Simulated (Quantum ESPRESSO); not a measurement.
Runs of Quantum ESPRESSO 7.5 on TiPd. Symmetry: P4/mmm, No. 123, tetragonal system. The conventional cell has a = 2.815 Å, b = 2.815 Å, c = 3.866 Å, α = 90.00°, β = 90.00°, γ = 90.00°. Pd (site symmetry 4/mmm) has 8 Ti at 2.77 Å and 4 Pd at 2.81 Å as nearest neighbours. Around Ti (site symmetry 4/mmm) lie 8 Pd at 2.77 Å and 4 Ti at 2.81 Å. The cell comes from a database or a generator and needn't be the stable form of this composition.

```tsv
task	level	potentials or basis	cell	k mesh	cutoff (eV)	SCF threshold	form of the LDA correlation	symmetry	mesh quality	gap on the mesh (eV)	pressure (GPa)	V0 of scaled cells (Å³/atom)	B0 (GPa)
band structure	PBEsol	GBRV 1.5 PBEsol	as given	9 × 9 × 7	612	4e-10 Ry	-	-	not flagged	none	-4.0	-	-
single point	PBEsol	GBRV 1.5 PBEsol	as given	9 × 9 × 7	612	4e-10 Ry	-	-	not flagged	none	-4.0	-	-
equation of state	PBEsol	GBRV 1.5 PBEsol	as given	9 × 9 × 7	612	4e-10 Ry	-	-	not flagged	-	-	(b)	176
single point	PBEsol	GBRV 1.5 PBEsol	atoms moved at random, drawn with an rms of 0.05 Å	9 × 9 × 7	612	4e-10 Ry	-	-	not flagged	none	-3.5	-	-
equation of state	LDA	GBRV 1.5 LDA	as given	9 × 9 × 7	612	4e-10 Ry	PZ81	-	not flagged	-	-	14.54	192
equation of state	r2SCAN	SG15 PBE 1.2	as given	6 × 6 × 5	952	1e-08 Ry	-	off	coarse	-	-	(a)	173
```

Alike in all rows: no spin polarisation; smearing fermi-dirac 0.05 eV.

Task: Fill in the values left out.

Result: (a) 15.27; (b) 14.97.

Caveats: some runs use coarse meshes; the cell was scaled at fixed shape and fractional positions, which overstates the stiffness of a crystal with free parameters, most of all of layers and chains (some runs); the potentials were made for another functional, which shifts forces and pressure (some runs).

A k mesh can miss the band edges, and the runs leave out spin-orbit coupling on Pd.

A gap of «none» marks a metal or a gap under the smearing width.

Wall-clock times with 2 atoms in the input: PBEsol band structure, 51 s; PBEsol single point (2 runs), 44 s to 2.5 min each; PBEsol equation of state, 4.9 min; LDA equation of state, 5 min; r2SCAN equation of state, 24 min. They ran on 2 MPI ranks of Intel Xeon at 2.5 GHz (Skylake/Cascade Lake). Launch command of the longest: `OMP_NUM_THREADS=1 mpirun -n 2 pw.x -nk 2 -in pw.in > pw.out`. The times give a sense of scale, and aren't a controlled comparison. The hosts were shared, so the times are rough.
